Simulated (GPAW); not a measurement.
Cu3Pd:

```
Pd Cu
1.0
     3.69000    0.00000    0.00000
     0.00000    3.69000    0.00000
     0.00000    0.00000    3.69000
Pd Cu
1 3
Cartesian
  0.0000 0.0000 0.0000
  1.8450 1.8450 0.0000
  1.8450 0.0000 1.8450
  0.0000 1.8450 1.8450
```

Base run:

```yaml
Program: GPAW 26.7.0
Functional: PBEsol
Potentials_or_basis: PAW data sets generated in the run's folder for this functional
Cutoff: 600 eV
Basis: pw
k_mesh: 7 × 7 × 7
Occupations: fermi-dirac, width 0.05 eV
Spin: no spin polarisation
```

Its results: pressure -3.2 GPa.

Task: The run is repeated on the same cell with these changes: functional from PBEsol to LDA; potentials or basis from PAW data sets generated in the run's folder for this functional to the program's PAW data sets (release 1.2.1) made for this functional. What comes out?

Result: Pressure -9.8 GPa.

Caveats: with these Cu and Au data sets, volumes or pressures lay over 1.5 % or 2 GPa off other programs in two to four cells of ten.

Wall time of the runs with 4 atoms in the input: PBEsol single point, 37 s; LDA band structure, 2 min. They ran on one thread of Arm Neoverse V2. Each time covers all that its run computed. The hosts were shared with other jobs, which can slow a run.
